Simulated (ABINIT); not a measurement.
Set up this calculation in ABINIT 10.8.3 (patched build), as the native input.

| Property | Result |
| --- | --- |
| Task | equation of state |
| Functional | PBE |
| Potentials or basis | JTH PAW PBE v2.0 |
| Cutoff | 626 eV |
| k mesh | 12 × 12 × 12 |
| Occupations | fermi-dirac, width 0.05 eV |
| Spin | collinear spin, ferromagnetic start |
| Starting moments | [3.0] μB |
| Fine-grid cutoff | 1224.51 eV |
| Exchange and correlation inside the PAW spheres | full angular mesh (pawxcdev 0, this build's default; the released program takes 1) |

Cr:

```xyz
1
Lattice="-1.4844 1.4844 1.4844 1.4844 -1.4844 1.4844 1.4844 1.4844 -1.4844" Properties=species:S:1:pos:R:3 pbc="T T T"
Cr    0.0000    0.0000    0.0000
```

These files were run (other wordings do the same):

run.abi

```
# Datasets: one volume each
ndtset 7
getwfk -1
scalecart1 3*0.9795861087
scalecart2 3*0.9864848297
scalecart3 3*0.9932883884
scalecart4 3*1.0000000000
scalecart5 3*1.0066227096
scalecart6 3*1.0131594038
scalecart7 3*1.0196128224

# Pseudopotentials
pp_dirpath "./"
pseudos "Cr.GGA_PBE-JTH.xml"

# Structure
acell 4.8587547043 4.8587547043 4.8587547043
rprim
    -0.5773502692     0.5773502692     0.5773502692
     0.5773502692    -0.5773502692     0.5773502692
     0.5773502692     0.5773502692    -0.5773502692
ntypat 1
znucl 24
natom 1
typat 1
xred
     0.0000000000     0.0000000000     0.0000000000

# Plane-wave basis
ecut 625.861884 eV
pawecutdg 45.0

# k points
kptopt 1
ngkpt 12 12 12
nshiftk 1
shiftk 0.0 0.0 0.0

# Exchange and correlation
ixc 11

# Bands and occupations
nband 12
occopt 3
tsmear 0.05 eV

# Spin
nsppol 2
spinat
     0.0000000000     0.0000000000     3.0000000000

# SCF cycle
nstep 100
tolvrs 1.0e-9

# Output
iomode 3
prtwf 1
prtden 0
prteig 0
prtebands 0
```

Potentials or basis: JTH PAW PBE v2.0.

The run is started by

```bash
$ abinit run.abi > log 2>&1
```

It gave:

| Property | Result |
| --- | --- |
| Equilibrium volume | 11.50 Å³/atom (rough: see the caveat) |
| Bulk modulus | 251 GPa (rough) |

Caveat: pressures at fixed basis lie under the slope of the energies; the minimum lies near or beyond the end of the volumes run.

Wall time 2.7 min on 1 thread of AMD EPYC 9R45 96-Core Processor (Zen 5) (shared host), peak memory 0.16 GiB.
